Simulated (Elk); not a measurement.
# Ir (Fm-3m) in Elk: notebook

One crystal, Ir, is run at these levels: LDA; tasks: equation of state.

All numbers are computed with Elk 11.2.3 (patched build); they aren't measurements. Logs are shortened: lines on timing, memory, paths and dates and some standing lists are left out, and cuts for length are marked.

### Step 1. The crystal as given

It takes space group Fm-3m (No. 225, cubic). The conventional cell has a = 3.831 Å, b = 3.831 Å, c = 3.831 Å, α = 90.00°, β = 90.00°, γ = 90.00°. Ir (site symmetry m-3m) is surrounded by 12 Ir at 2.71 Å.

### Step 2. Equation of state, LDA, 13.22 Å³/atom (volume scaled by 0.94)

Contents of elk.in:

```
tasks
  0

xctype
  3

rgkmax
  10.0

gmaxvr
  20.0

lmaxapw
  10

lmaxo
  8

nrmtscf
  1.5

nxlo
  2

lorbcnd
  .true.

nempty
  8

epspot
  1e-06

epsengy
  1e-05

maxscl
  120

stype
  3

swidth
  0.001837466

tforce
  .true.

sppath
  './'

avec
  0.00000000000 3.54606190750 3.54606190750
  3.54606190750 0.00000000000 3.54606190750
  3.54606190750 3.54606190750 0.00000000000

atoms
  1
  'Ir.in'
  1
  0.0000000000 0.0000000000 0.0000000000   0.000 0.000 0.000

ngridk
  12 12 12
```

Contents of Ir.in:

```
 'Ir'                                       : spsymb
 'iridium'                                  : spname
  -77.0000                                  : spzn
   350390.1562                              : spmass
  0.227921E-06    2.4000    45.0507    700    : rminsp, rmt, rmaxsp, nrmt
  22                                        : nstsp
   1   0   1   2.00000  T                   : nsp, lsp, ksp, occsp, spcore
   2   0   1   2.00000  T
   2   1   1   2.00000  T
   2   1   2   4.00000  T
   3   0   1   2.00000  T
   3   1   1   2.00000  T
   3   1   2   4.00000  T
   3   2   2   4.00000  T
   3   2   3   6.00000  T
   4   0   1   2.00000  T
   4   1   1   2.00000  T
   4   1   2   4.00000  T
   4   2   2   4.00000  T
   4   2   3   6.00000  T
   4   3   3   6.00000  F
   4   3   4   8.00000  F
   5   0   1   2.00000  T
   5   1   1   2.00000  F
   5   1   2   4.00000  F
   5   2   2   4.00000  F
   5   2   3   3.00000  F
   6   0   1   2.00000  F
   1                                        : apword
    0.1500   0  F                           : apwe0, apwdm, apwve
   0                                        : nlx
   7                                        : nlorb
   0   2                                    : lorbl, lorbord
    0.1500   0  F                           : lorbe0, lorbdm, lorbve
    0.1500   1  F
   1   2                                    : lorbl, lorbord
    0.1500   0  F                           : lorbe0, lorbdm, lorbve
    0.1500   1  F
   2   2                                    : lorbl, lorbord
    0.1500   0  F                           : lorbe0, lorbdm, lorbve
    0.1500   1  F
   3   2                                    : lorbl, lorbord
    0.1500   0  F                           : lorbe0, lorbdm, lorbve
    0.1500   1  F
   3   2                                    : lorbl, lorbord
    0.1500   0  F                           : lorbe0, lorbdm, lorbve
   -2.2294   0  T
   1   2                                    : lorbl, lorbord
    0.1500   0  F                           : lorbe0, lorbdm, lorbve
   -1.8716   0  T
   2   2                                    : lorbl, lorbord
    0.1500   0  F                           : lorbe0, lorbdm, lorbve
   -0.2478   0  T
```

Potentials or basis: APW+lo converged.

Command:

```sh
OMP_NUM_THREADS=2 elk
```

INFO.OUT:

```text
┌─────────────────────────┐
│ Elk code version 11.2.3 │
└─────────────────────────┘

All units are atomic (Hartree, Bohr, etc.)

┌─────────────────────────────────────────────────┐
│ Ground-state run starting from atomic densities │
└─────────────────────────────────────────────────┘

Lattice vectors :
   0.000000000       3.546061907       3.546061907
   3.546061907       0.000000000       3.546061907
   3.546061907       3.546061907       0.000000000

Reciprocal lattice vectors :
 -0.8859384680      0.8859384680      0.8859384680
  0.8859384680     -0.8859384680      0.8859384680
  0.8859384680      0.8859384680     -0.8859384680

Unit cell volume      :    89.18030135
Brillouin zone volume :    2.781446235

Muffin-tin inner radius fraction :   0.1000000000E-01

Nuclei treated as point charges

Species : 1 (Ir)
 parameters loaded from : Ir.in
 name : iridium
 nuclear charge    :   -77.00000000
 electronic charge :    77.00000000
 atomic mass :    350390.1562
 muffin-tin radius :    2.400000000
 number of radial points in muffin-tin :   1049
 inner part over the whole radius :   0.9869746749E-02
 number on inner part of muffin-tin    :    757
 approximate nuclear radius :   0.1024342351E-03
 number of mesh points to nuclear radius :    413
 atomic positions (lattice), magnetic fields (Cartesian) :
  1 :   0.00000000  0.00000000  0.00000000    0.00000000  0.00000000  0.00000000

Total number of atoms per unit cell :    1
Total muffin-tin volume :    57.90583579
 ratio of muffin-tin to unit cell volume :   0.6493119547

Spin treatment :
 spin-unpolarised

Number of Bravais lattice symmetries :   48
Number of crystal symmetries         :   48
Crystal has inversion symmetry
Real symmetric eigensolver will be used

k-point grid :     12    12    12
k-point offset :    0.000000000       0.000000000       0.000000000
k-point set is reduced with full crystal symmetry group
Total number of k-points :       72

Muffin-tin radius times maximum |G+k| :    10.00000000
 using average radius
Maximum |G+k| for APW functions       :    4.166666667
Maximum (1/2)|G+k|²                   :    8.680555556
Maximum |G| for potential and density :    20.00000000
Constant for pseudocharge density :   12
 order of it for each species :   19
 order of it for pair densities of each species (exact exchange by exxq0 0: 21) :   19
Radial integration step length :    1

G-vector grid sizes :     32    32    32
Number of G-vectors :    12039

Maximum angular momentum used for
 APW functions            :   10
 outer part of muffin-tin :    8
 inner part of muffin-tin :    2

Total nuclear charge    :   -77.00000000
Total core charge       :    48.00000000
Total valence charge    :    29.00000000
Total excess charge     :    0.000000000
Total electronic charge :    77.00000000

Effective Wigner radius, rₛ :   0.6514731686

Number of empty states         :      8
Total number of valence states :     23
Total number of core states    :     48

Conduction state local-orbitals added automatically
Third-order local-orbitals added for an l without core states : F
Total number of local-orbitals :    132

Exchange-correlation functional :      3     0     0
 Perdew-Wang/Ceperley-Alder, Phys. Rev. B 45, 13244 (1992)
 gradient requirement :    0
 local density approximation (LDA)

Smearing type :    3
[... 16 lines left out ...]

Energies :
 Fermi                       :     0.38398179693961
 sum of occupied eigenvalues :     -10953.329454476
 electron kinetic            :      20331.648617135
 core electron kinetic       :      19568.102173699
 Coulomb                     :     -37841.437822189
 Coulomb potential           :     -30825.243876080
 nuclear-nuclear             :     -1916.4673337998
 electron-nuclear            :     -41071.174488182
 Madelung                    :     -22428.815884149
 xc potential                :     -459.73419553113
 exchange                    :     -330.87631961179
 correlation                 :     -8.0374014998284
 electron entropic           :    -0.14016768583095E-03
 total energy                :     -17848.703066333

Density of states at Fermi energy :    12.55186219
 (states/Hartree/unit cell)

Estimated indirect band gap :   0.5955914658E-02
 from k-point 16 to k-point 45
Estimated direct band gap   :   0.3642441012E-01
 at k-point 35

Charges :
 core                        :    48.00000000
 valence                     :    29.00000000
 interstitial                :    1.761639904
 muffin-tins (core leakage)
  species : 1 (Ir)
   atom 1                    :    75.23836010     (  0.2008490609E-02)
 total in muffin-tins        :    75.23836010
 total calculated charge     :    76.99833474
 total charge                :    77.00000000
 error                       :   0.1665261780E-02

┌─────────────────┐
│ Loop number : 2 │
└─────────────────┘

Energies :
 Fermi                       :     0.38619843850019
 sum of occupied eigenvalues :     -10953.237507344
 electron kinetic            :      20331.860768303
 core electron kinetic       :      19568.178186823
 Coulomb                     :     -37841.560882572
 Coulomb potential           :     -30825.194242832
 nuclear-nuclear             :     -1916.4673337998
 electron-nuclear            :     -41071.475171154
 Madelung                    :     -22428.963761156
 xc potential                :     -459.90403281440
 exchange                    :     -330.88123874927
 correlation                 :     -8.0374972351806
 electron entropic           :    -0.14020073655124E-03
 total energy                :     -17848.618990455

Density of states at Fermi energy :    12.55262009
 (states/Hartree/unit cell)

Estimated indirect band gap :   0.5951395387E-02
 from k-point 16 to k-point 45
Estimated direct band gap   :   0.3638025463E-01
 at k-point 35

Charges :
 core                        :    48.00000000
 valence                     :    29.00000000
 interstitial                :    1.760271015
 muffin-tins (core leakage)
  species : 1 (Ir)
   atom 1                    :    75.23972899     (  0.2006016140E-02)
 total in muffin-tins        :    75.23972899
 total calculated charge     :    76.99833724
 total charge                :    77.00000000
 error                       :   0.1662761297E-02

RMS change in Kohn-Sham potential (target) :   0.7125343970E-01 (  0.1000000000E-05)
Absolute change in total energy (target)   :   0.8407587838E-01 (  0.1000000000E-04)

[... 14 loops left out; their totals and residuals stand in TOTENERGY.OUT and RMSDVS.OUT ...]

┌──────────────────┐
│ Loop number : 17 │
└──────────────────┘

Energies :
 Fermi                       :     0.65582340667670
 sum of occupied eigenvalues :     -10935.645157615
 electron kinetic            :      20337.378435642
 core electron kinetic       :      19569.551809805
 Coulomb                     :     -37846.338687244
 Coulomb potential           :     -30822.828775764
 nuclear-nuclear             :     -1916.4673337998
 electron-nuclear            :     -41083.817482861
 Madelung                    :     -22434.924299362
 xc potential                :     -450.19481749272
 exchange                    :     -331.08636659981
 correlation                 :     -8.0418912740501
 electron entropic           :    -0.15286274834737E-03
 total energy                :     -17848.088662339

Density of states at Fermi energy :    13.30071145
 (states/Hartree/unit cell)

Estimated indirect band gap :   0.3495070416E-02
 from k-point 16 to k-point 40
Estimated direct band gap   :   0.3469686837E-01
 at k-point 35

Charges :
 core                        :    48.00000000
 valence                     :    29.00000000
 interstitial                :    1.689901053
 muffin-tins (core leakage)
  species : 1 (Ir)
   atom 1                    :    75.31009895     (  0.1873747626E-02)
 total in muffin-tins        :    75.31009895
 total calculated charge     :    76.99847310
 total charge                :    77.00000000
 error                       :   0.1526901531E-02

RMS change in Kohn-Sham potential (target) :   0.8063865173E-08 (  0.1000000000E-05)
Absolute change in total energy (target)   :   0.2770422725E-05 (  0.1000000000E-04)

Convergence targets achieved

┌──────────────────┐
│ Loop number : 18 │
└──────────────────┘

Energies :
 Fermi                       :     0.65582340680775
 sum of occupied eigenvalues :     -10935.645157600
 electron kinetic            :      20337.378435683
 core electron kinetic       :      19569.551809833
 Coulomb                     :     -37846.338687259
 Coulomb potential           :     -30822.828775784
 nuclear-nuclear             :     -1916.4673337998
 electron-nuclear            :     -41083.817482878
 Madelung                    :     -22434.924299366
 xc potential                :     -450.19481749874
 exchange                    :     -331.08636659994
 correlation                 :     -8.0418912740506
 electron entropic           :    -0.15286274818172E-03
 total energy                :     -17848.088662312

Density of states at Fermi energy :    13.30071143
 (states/Hartree/unit cell)

Estimated indirect band gap :   0.3495070558E-02
 from k-point 16 to k-point 40
Estimated direct band gap   :   0.3469686831E-01
 at k-point 35

Charges :
 core                        :    48.00000000
 valence                     :    29.00000000
 interstitial                :    1.689901053
 muffin-tins (core leakage)
  species : 1 (Ir)
   atom 1                    :    75.31009895     (  0.1873747625E-02)
 total in muffin-tins        :    75.31009895
 total calculated charge     :    76.99847310
 total charge                :    77.00000000
 error                       :   0.1526901528E-02

┌──────────────────────────────┐
│ Self-consistent loop stopped │
└──────────────────────────────┘

Warning : core states of species 1 leak from the muffin-tin :   0.1873747625E-02

Wrote STATE.OUT

Forces :
 species :    1 (Ir)
  atom :    1
   Hellmann-Feynman          :    -0.00000000    0.00000000    0.00000000
   IBS                       :     0.00000000   -0.00000000   -0.00000000
   total force               :     0.00000000    0.00000000    0.00000000
   total magnitude           :     0.00000000
```

Run time: 25 s. Hardware: 2 threads of Arm Neoverse V1, shared host; peak memory 0.09 GiB.

Results:

| Property | Result |
| --- | --- |
| Free energy | -485671.2343 eV |
| Band gap on the k mesh | none (metal or under the smearing width) |
| Density of states at the Fermi level | 0.49 states/eV per cell |

Caveat: some core charge leaks from the spheres.

### Step 3. Equation of state, LDA, 13.50 Å³/atom (volume scaled by 0.96)

elk.in, as its differences from that of step 2:

```diff
@@ -52,5 +52,5 @@
 avec
-  0.00000000000 3.54606190750 3.54606190750
-  3.54606190750 0.00000000000 3.54606190750
-  3.54606190750 3.54606190750 0.00000000000
+  0.00000000000 3.57103499710 3.57103499710
+  3.57103499710 0.00000000000 3.57103499710
+  3.57103499710 3.57103499710 0.00000000000
```

Ir.in is that of step 2.

Potentials or basis: APW+lo converged.

Command:

```sh
OMP_NUM_THREADS=2 elk
```

It took 24 s on 2 threads of Arm Neoverse V1, shared host; peak memory 0.09 GiB.

The run converged. Its results:

* Free energy: -485671.2615 eV
* Band gap on the k mesh: none (metal or under the smearing width)
* Density of states at the Fermi level: 0.51 states/eV per cell

Caveat: some core charge leaks from the spheres.

### Step 4. Equation of state, LDA, 13.78 Å³/atom (volume scaled by 0.98)

elk.in, as its differences from that of step 3:

```diff
@@ -52,5 +52,5 @@
 avec
-  0.00000000000 3.57103499710 3.57103499710
-  3.57103499710 0.00000000000 3.57103499710
-  3.57103499710 3.57103499710 0.00000000000
+  0.00000000000 3.59566360304 3.59566360304
+  3.59566360304 0.00000000000 3.59566360304
+  3.59566360304 3.59566360304 0.00000000000
```

Ir.in is that of step 3.

Command:

```sh
OMP_NUM_THREADS=2 elk
```

It took 24 s on 2 threads of Arm Neoverse V1, shared host; peak memory 0.09 GiB.

It converged, with:

```
Free energy                          : -485671.2718 eV
Band gap on the k mesh               : none (metal or under the smearing width)
Density of states at the Fermi level : 0.53 states/eV per cell
```

Caveat: some core charge leaks from the spheres.

### Step 5. Equation of state, LDA, 14.06 Å³/atom

elk.in, as its differences from that of step 4:

```diff
@@ -52,5 +52,5 @@
 avec
-  0.00000000000 3.59566360304 3.59566360304
-  3.59566360304 0.00000000000 3.59566360304
-  3.59566360304 3.59566360304 0.00000000000
+  0.00000000000 3.61995936433 3.61995936433
+  3.61995936433 0.00000000000 3.61995936433
+  3.61995936433 3.61995936433 0.00000000000
```

Ir.in is that of step 4.

Command:

```sh
OMP_NUM_THREADS=2 elk
```

Run time: 24 s. Hardware: 2 threads of Arm Neoverse V1, shared host; peak memory 0.09 GiB.

Results (log left out):

| Quantity | Value |
| --- | --- |
| Free energy | -485671.2674 eV |
| Band gap on the k mesh | none (metal or under the smearing width) |
| Density of states at the Fermi level | 0.55 states/eV per cell |

Caveat: some core charge leaks from the spheres.

### Step 6. Equation of state, LDA, 14.34 Å³/atom (volume scaled by 1.02)

elk.in, as its differences from that of step 5:

```diff
@@ -52,5 +52,5 @@
 avec
-  0.00000000000 3.61995936433 3.61995936433
-  3.61995936433 0.00000000000 3.61995936433
-  3.61995936433 3.61995936433 0.00000000000
+  0.00000000000 3.64393330376 3.64393330376
+  3.64393330376 0.00000000000 3.64393330376
+  3.64393330376 3.64393330376 0.00000000000
```

Ir.in is that of step 5.

Potentials or basis: APW+lo converged.

Command:

```sh
OMP_NUM_THREADS=2 elk
```

Wall time 24 s (2 threads of Arm Neoverse V1, shared host); peak memory 0.09 GiB.

Results (log left out):

```
Free energy                          : -485671.2499 eV
Band gap on the k mesh               : none (metal or under the smearing width)
Density of states at the Fermi level : 0.57 states/eV per cell
```

Caveat: some core charge leaks from the spheres.

### Step 7. Equation of state, LDA, 14.62 Å³/atom (volume scaled by 1.04)

elk.in, as its differences from that of step 6:

```diff
@@ -52,5 +52,5 @@
 avec
-  0.00000000000 3.64393330376 3.64393330376
-  3.64393330376 0.00000000000 3.64393330376
-  3.64393330376 3.64393330376 0.00000000000
+  0.00000000000 3.66759587150 3.66759587150
+  3.66759587150 0.00000000000 3.66759587150
+  3.66759587150 3.66759587150 0.00000000000
```

Ir.in is that of step 6.

Command:

```sh
OMP_NUM_THREADS=2 elk
```

Run time: 24 s. Hardware: 2 threads of Arm Neoverse V1, shared host; peak memory 0.09 GiB.

The run converged. Its results:

```
Free energy                          : -485671.2208 eV
Band gap on the k mesh               : none (metal or under the smearing width)
Density of states at the Fermi level : 0.59 states/eV per cell
```

Caveat: some core charge leaks from the spheres.

### Step 8. Equation of state, LDA, 14.90 Å³/atom (volume scaled by 1.06)

elk.in, as its differences from that of step 7:

```diff
@@ -52,5 +52,5 @@
 avec
-  0.00000000000 3.66759587150 3.66759587150
-  3.66759587150 0.00000000000 3.66759587150
-  3.66759587150 3.66759587150 0.00000000000
+  0.00000000000 3.69095698446 3.69095698446
+  3.69095698446 0.00000000000 3.69095698446
+  3.69095698446 3.69095698446 0.00000000000
```

Ir.in is that of step 7.

Command:

```sh
OMP_NUM_THREADS=2 elk
```

Run time: 25 s. Hardware: 2 threads of Arm Neoverse V1, shared host; peak memory 0.09 GiB.

It converged, with:

```
Free energy                          : -485671.1814 eV
Band gap on the k mesh               : none (metal or under the smearing width)
Density of states at the Fermi level : 0.61 states/eV per cell
```

Caveat: some core charge leaks from the spheres.

### Step 9. Equation of state, LDA

Potentials or basis: APW+lo converged.

This step only gathers the single runs of the series.

What came out:

| Property | Result |
| --- | --- |
| Equilibrium volume | 13.83 Å³/atom |
| Bulk modulus | 406 GPa |
| Pressure derivative of the bulk modulus | 5.0 |

Energy against volume, from the lowest point:
| volume (Å³/atom) | energy (meV/atom) |
| --- | --- |
| 13.215 | 37.51 |
| 13.496 | 10.35 |
| 13.778 | 0.00 |
| 14.059 | 4.40 |
| 14.340 | 21.99 |
| 14.621 | 51.08 |
| 14.902 | 90.49 |

Spin-orbit coupling is left out, which matters for the levels of Ir. LDA usually gives volumes a few per cent too small.
